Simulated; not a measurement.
**SnSb: strain and displacement**

```xyz
2
Lattice="0.0000 3.0650 3.0650 3.0650 0.0000 3.0650 3.0650 3.0650 0.0000" Properties=species:S:1:pos:R:3 pbc="T T T"
Sn    0.0000    0.0000    0.0000
Sb    3.0650    3.0650    3.0650
```

Atoms are numbered in the order listed.

The cell is COD entry 9008724, as deposited and not checked against the literature; nothing was relaxed.

No spin–orbit coupling, which matters for the heavy atoms here.

Computed with DFT, LDA, all-electron LAPW, scalar-relativistic.

The runs use a Γ-centred 9×9×9 k mesh, Fermi–Dirac smearing of 0.03 eV, basis error target 1 meV/atom, no spin polarisation.

The unchanged cell is at -2.45 GPa.

In a metal, stresses and small energies carry noise from the k mesh.

x, y and z are the Cartesian axes of the cell as listed; fractional coordinates follow a strain, and an engineering shear is twice the off-diagonal strain component.

(1) With this change (equal xy, yz and zx engineering shear strains of -2 %), what becomes of the energy and stress?

(2) With this change (equal xy, yz and zx engineering shear strains of -1 %), what becomes of the energy and stress?

(3) With this change (equal xy, yz and zx engineering shear strains of +1 %), what becomes of the energy and stress?

With equal xy, yz and zx engineering shear strains of +2 %: energy change under 1 meV/atom; stress change (xx, yy, zz, yz, xz, xy) 0.00, 0.00, 0.00, -0.17, -0.17, -0.17 GPa, compression positive.

Answers

(1) Energy change under 1 meV/atom; stress change (xx, yy, zz, yz, xz, xy) 0.01, 0.01, 0.01, 0.16, 0.16, 0.16 GPa, compression positive.

(2) Energy change under 1 meV/atom; stress change (xx, yy, zz, yz, xz, xy) 0.00, 0.00, 0.00, 0.07, 0.07, 0.07 GPa, compression positive.

(3) Energy change under 1 meV/atom; stress change (xx, yy, zz, yz, xz, xy) 0.00, 0.00, 0.00, -0.06, -0.06, -0.06 GPa, compression positive.

Cost: 5 timed runs behind this (inputs of 2 atoms) took 14 to 32 s of wall time each (median 32 s), on one thread of Arm Neoverse V2 or Intel Xeon Platinum 8488C (Sapphire Rapids). Launch command: `dft run input.yaml --threads 1 --pin off --max-ram 3072MiB --backend cpu --events-out ev --progress --plain --runs-dir out`. The hosts were shared, so the times are rough. The program was a development build.
